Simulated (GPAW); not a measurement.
Set up this calculation in GPAW 26.7.0, as an ASE script.

```
Task                : relaxation of cell and atoms
Functional          : PBEsol
Potentials or basis : PAW data sets generated in the run's folder for this functional
Cutoff              : 600 eV
Basis               : pw
k mesh              : 7 × 7 × 7
Occupations         : fermi-dirac, width 0.05 eV
Spin                : no spin polarisation
Maxiter             : 150
Optimizer           : BFGS
Fmax                : 0.02 eV/Å
Max steps           : 60
Convergence         : density=1e-05 forces=0.0001
```

The system is Cu3Pd.

```xyz
4
Lattice="3.6900 0.0000 0.0000 0.0000 3.6900 0.0000 0.0000 0.0000 3.6900" Properties=species:S:1:pos:R:3 pbc="T T T"
Pd    0.0000    0.0000    0.0000
Cu    1.8450    1.8450    0.0000
Cu    1.8450    0.0000    1.8450
Cu    0.0000    1.8450    1.8450
```

One way to write it, as run:

run.py

```python
from ase import Atoms
from ase.filters import FrechetCellFilter
from ase.io import write
from ase.optimize import BFGS
from gpaw import GPAW, PW, setup_paths

setup_paths.insert(0, '.')

atoms = Atoms(['Pd', 'Cu', 'Cu', 'Cu'],
              cell=[[3.69, 0.0, 0.0],
                    [0.0, 3.69, 0.0],
                    [0.0, 0.0, 3.69]],
              scaled_positions=[[0.0, 0.0, 0.0],
                                [0.5, 0.5, 0.0],
                                [0.5, 0.0, 0.5],
                                [0.0, 0.5, 0.5]],
              pbc=True)

calc = GPAW(mode=PW(600),
            xc='PBEsol',
            kpts={'size': (7, 7, 7), 'gamma': True},
            occupations={'name': 'fermi-dirac', 'width': 0.05},
            nbands=45,
            convergence={'density': 1e-05, 'forces': 0.0001},
            maxiter=150,
            txt='gpaw.txt')
atoms.calc = calc
opt = BFGS(FrechetCellFilter(atoms), trajectory='relax.traj', logfile='-')
done = opt.run(fmax=0.02, steps=60)
calc.write('gs.gpw')
write('result.traj', atoms)
print('Converged:', done)
print('Cell:', atoms.cell.cellpar().round(4))
print('Volume:', round(atoms.get_volume(), 4))
print(atoms.get_scaled_positions().round(5))
```

Potentials or basis: PAW data sets generated in the run's folder for this functional, pw.

Launch:

```sh
$ gpaw-setup -f PBEsol Cu Pd
$ OMP_NUM_THREADS=1 python run.py
```

It gave:

The relaxed volume is 12.31 Å³/atom and the relaxed cell is a = 3.666 Å, b = 3.666 Å, c = 3.666 Å, α = 90.00°, β = 90.00°, γ = 90.00°. The space group after relaxing (to 0.05 Å) is Pm-3m (No. 221), the energy gained by relaxing is 2.2 meV/atom and the ionic steps are 3. The pressure after relaxing is 0.1 GPa. The band gap on the k mesh is none (metal or under the smearing width).

Caveat: with these Cu and Au data sets, volumes or pressures lay over 1.5 % or 2 GPa off other programs in two to four cells of ten; the real-space grid changes only in steps as the cell moves.

Run time: 87 s on 1 thread of Arm Neoverse V2 (shared host), peak memory 0.22 GiB.
